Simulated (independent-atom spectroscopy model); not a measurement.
## LiBi₃Br₂O₄: X-ray fluorescence

Material: LiBi₃Br₂O₄, density 7.148 g/cm³ (from a DFT-relaxed cell). Simulated primary fluorescence of a thick homogeneous sample (Sherman equation, xraylib cascade cross sections); no secondary enhancement or detector response. Only a fixed set of main lines is modelled (Kα, Kβ; from Sc Lℓ, Lη, Lα, Lβ1-4,6,15, Lγ1-3; from Gd Mα and Mβ, which are rough), and Siegbahn partners within 80 eV are merged at their weighted mean. Lines under 1 keV or 0.3 % are left out.

Conditions: 59.54 keV photons, incidence 45°, take-off 45° from the surface.

```
energy (keV)  assignment  relative intensity  depth (μm)
       2.422    Bi Mα1,2                 1.5        0.92
       2.525       Bi Mβ                0.95         1.0
       9.419       Bi Lℓ                 4.2         7.5
      10.731      Bi Lα2                11.1          10
      10.839      Bi Lα1               100.0          11
      11.712       Bi Lη                 2.0          13
      11.908    Br Kα1,2                64.9          13
      12.480      Bi Lβ6                 2.1          15
      12.691      Bi Lβ4                17.2          15
      12.976   Bi Lβ2,15                33.1          16
      13.024      Bi Lβ1                95.4          16
      13.211      Bi Lβ3                20.2          17
      13.290    Br Kβ1,3                12.8          17
      13.469      Br Kβ2                0.46         8.1
      15.248      Bi Lγ1                11.2         9.4
      15.582      Bi Lγ2                 2.8         9.9
      15.709      Bi Lγ3                 3.4          10
```

The depth is the 1/e sampling depth of each line in this geometry.

No peak is listed for Li, O: its lines are not excited, lie outside the range or fall under the cut.
